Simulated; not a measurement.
# GaN (P6_3mc) under several functionals

**Measured values to compare with.**

From “On the origin of Blue Luminescence in Mg doped GaN”, 2017, arxiv:1708.04036, for a bulk crystal of GaN: lattice constant a 3.186 Å; lattice constant c 5.189 Å.

Plane-wave DFT with scalar-relativistic PAW potentials. The same structure was relaxed (cell and atoms, symmetry kept) in separate runs at each level. No spin polarisation.

Task: How do the levels LDA, PBE, r2SCAN compare?

Result:
```csv
level,cutoff (eV),k mesh,V (Å³/atom),a (Å),c (Å),gap (eV)
LDA,420,12×12×6,11.052,3.152,5.138,2.13
r2SCAN,500,12×12×6,11.371,3.183,5.184,2.35
PBE,420,12×12×6,11.758,3.218,5.243,1.71
```

The usual order of volumes, LDA < PBE, holds here (11.052, 11.758 Å³/atom). As a rule LDA overbinds; PBE's gradient term for exchange weakens bonds. r2SCAN lies 3.3 % under PBE in volume. Each gap belongs to its own cell, so it mixes the functional's effect with that of the volume; gaps are the least found on the k mesh or on a band path.

For PBE: Against the measured lattice constant a of GaN, 3.186 Å (quoted in “On the origin of Blue Luminescence in Mg doped GaN”, 2017, arxiv:1708.04036), the calculated 3.218 Å is off by +1.0 %. 2 values of this kind are on record in papers (3.186 to 3.189 Å); this one was drawn at random among those near their median. Measured lattice constant c of GaN: 5.189 Å (quoted in “On the origin of Blue Luminescence in Mg doped GaN”, 2017, arxiv:1708.04036). This calculation gives 5.243 Å (+1.0 %). 2 values of this kind are on record in papers (5.186 to 5.189 Å); this one was drawn at random among those near their median. The calculations are for 0 K without zero-point motion.

Wall time of the runs with 4 atoms in the input: r2SCAN cell relaxation, 3 s on 8 threads of AMD EPYC 9R45 (Zen 5); PBE cell relaxation, 14 s on 8 threads of Arm Neoverse N1; LDA cell relaxation, 25 s on 8 threads of Intel Xeon at 2.1 GHz (Emerald Rapids). Launch command: `dft run input.yaml --threads 8 --pin off --max-ram 20480MiB --backend cpu --events-out ev --progress --plain --runs-dir out`. The times give a sense of scale, and aren't a controlled comparison. The hosts were shared, and the program was a development build.
